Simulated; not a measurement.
# Ga2Cu: a faulty run and its cure

Someone meant to compute Ga2Cu with PBE, plane waves and PAW and wrote this input.

```yaml
crystal:
  lattice:
    - [2.83, 0.0, 0.0]
    - [0.0, 2.83, 0.0]
    - [0.0, 0.0, 5.839]
  atoms:
    - { symbol: Ga, position: [0.5, 0.5, 0.295] }
    - { symbol: Ga, position: [0.5, 0.5, 0.705] }
    - { symbol: Cu, position: [0.0, 0.0, 0.0] }
basis:
  ecutwfc: 420
kpoints:
  mp_grid: { grid: [14, 14, 8] }
hamiltonian:
  xc: pbe
scf:
  occupations: { method: gaussian, width: 0.1 }
  n_extra_bands: 0
output:
  forces: true
  stress: true
  eigenvalues: true
```

The program printed:

```text
Error: inconsistent input (scf.n_extra_bands, scf.occupations.method): n_bands = 23 leaves no empty band above the 23 bands per channel that the deck's 45 electrons occupy, and the occupations search for the Fermi level (a smearing at a finite width, or tetrahedra): a level found among occupied bands alone can fill a metal as an insulator …
```

Problem. Name the fault and the cure.

Solution. The fault is no empty bands beside a smearing. A smearing spreads electrons over states above the Fermi level, and these must be among the bands solved. The cure is more bands.

Mended input, as a difference:

```diff
 scf:
-  n_extra_bands: 0
```

With the mended input the run converges and gives a pressure of 1.34 GPa, a largest force of 0.982 eV/Å, no gap.